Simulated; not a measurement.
Crystal: BaFeO3.

```
CELL_PARAMETERS angstrom
4.02000 0.00000 0.00000
0.00000 4.02000 0.00000
0.00000 0.00000 4.02000
ATOMIC_POSITIONS crystal
Ba 0.00000 0.00000 0.00000
Fe 0.50000 0.50000 0.50000
O 0.50000 0.00000 0.50000
O 0.00000 0.50000 0.50000
O 0.50000 0.50000 0.00000
```

Base run:

- Program: an electronic-structure code
- Functional: r2SCAN
- Potentials or basis: built-in PAW
- Cutoff: 500 eV
- Density cutoff: 2000 eV
- k mesh: 5 × 5 × 5
- Occupations: fermi-dirac, width 0.05 eV
- Spin: non-collinear spin, ferromagnetic start, spin-orbit coupling
- Starting moments: [[0.0, 0.0, 0.0], [0.0, 0.0, 3.0], [0.0, 0.0, 0.0], [0.0, 0.0, 0.0], [0.0, 0.0, 0.0]] μB

Its results: band gap on the k mesh none (metal or under the smearing width); pressure -8.2 GPa; net moment 4.00 μB per cell.

**Question.** The run is repeated on the same cell with these changes: functional from r2SCAN to PBEsol; cutoff from 500 eV to 420 eV; density cutoff from 2000 eV to 1680 eV; k mesh from 5 × 5 × 5 to 7 × 7 × 7. What comes out?

**Answer.** Band gap on the k mesh none (metal or under the smearing width); pressure -12.3 GPa; net moment 3.86 μB per cell.

Several settings changed at once, so the effect can't be laid on one alone.

Caveats: a cell with one magnetic atom can't hold antiferromagnetic order, which such compounds often take; semilocal functionals often make such compounds metallic where correlation or magnetic order opens a gap, which also shifts bond lengths; the PAW data sets come from PBE, with cores solved anew for the run's functional, which leaves a small shift of forces and pressure; the magnetic or orbital state may not be the lowest (some runs).

Not every run made on this cell is shown here.

Wall time of the runs with 5 atoms in the input: PBEsol band structure with spin-orbit coupling, 32 s on 2 threads of Intel Xeon 6975P-C (Granite Rapids); r2SCAN band structure with spin-orbit coupling, 98 s on 2 threads of Arm Neoverse V2. Launch command: `dft run input.yaml --threads 2 --pin off --max-ram 5632MiB --backend cpu --events-out ev --progress --plain --runs-dir out`. The times give a sense of scale, and aren't a controlled comparison. The hosts were shared with other jobs. The program was a development build.
